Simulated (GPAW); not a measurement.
AlP:

```
CELL_PARAMETERS angstrom
0.00000 2.72550 2.72550
2.72550 0.00000 2.72550
2.72550 2.72550 0.00000
ATOMIC_POSITIONS crystal
P 0.75000 0.75000 0.75000
Al 0.00000 0.00000 0.00000
```

Base run:

- Program: GPAW 26.7.0
- Functional: LDA
- Potentials or basis: the program's PAW data sets (release 1.2.1) made for this functional
- Cutoff: 600 eV
- Basis: pw
- k mesh: 8 × 8 × 8
- Occupations: fermi-dirac, width 0.05 eV
- Spin: no spin polarisation

Its results: band gap on the k mesh 1.44 eV, indirect (least direct gap 3.16 eV); pressure -0.7 GPa.

Task: The run is repeated on the same cell with these changes: functional from LDA to revPBE. What comes out?

Result: Band gap on the k mesh 1.62 eV, indirect (least direct gap 3.44 eV); pressure 4.2 GPa.

revPBE binds less tightly than LDA, so the same cell stands under more pressure.

A k mesh can miss the band edges.

Wall-clock times with 2 atoms in the input: LDA single point, 12 s; revPBE single point, 12 s. They ran on one thread of Arm Neoverse V1. This isn't a like-for-like benchmark. The hosts were shared with other jobs, which can slow a run.
